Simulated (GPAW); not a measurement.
Runs of GPAW 26.7.0 on C. The structure is cubic, space group Fd-3m (No. 227). The conventional cell has a = 3.567 Å, b = 3.567 Å, c = 3.567 Å, α = 90.00°, β = 90.00°, γ = 90.00°. Around C (site symmetry -43m) lie 4 C at 1.54 Å. This isn't the form of C at room conditions, which is graphite.

```tsv
task	level	cell	optimizer	fmax	max steps	convergence	target pressure	gap on the mesh (eV)	pressure (GPa)
relaxation of cell and atoms	PBEsol+D3(BJ)	relaxed	BFGS	0.02 eV/Å	60	density=1e-05 forces=0.0001	-	4.05	0.1
relaxation of cell and atoms	PBEsol	relaxed to 10 GPa	BFGS	0.02 eV/Å	60	density=1e-05 forces=0.0001	10 GPa	4.08	10.3
relaxation of cell and atoms	PBEsol	relaxed to 5 GPa	BFGS	0.02 eV/Å	60	density=1e-05 forces=0.0001	5 GPa	(a)	5.1
single point	PBEsol	as given	-	-	-	-	-	(b)	-5.2
```

Alike in all rows: potentials or basis PAW data sets generated in the run's folder for this functional, pw; no spin polarisation; k mesh 13 × 13 × 13; cutoff (eV) 800; smearing fermi-dirac 0.05 eV.

Question: Estimate the missing entries.

Answer: (a) 4.06; (b) 4.01.

Caveats: an odd mesh through Γ misses points on the zone boundary, where band edges often lie; the real-space grid changes only in steps as the cell moves (some runs).

Runs at the PBE level aren't shown here.

Wall time of the runs with 2 atoms in the input: PBEsol single point, 12 s; PBEsol cell relaxation (2 runs), 28 s each; PBEsol+D3(BJ) cell relaxation, 29 s. They ran on one thread of Arm Neoverse V2. This isn't a like-for-like benchmark. The hosts were shared, so the times are rough.
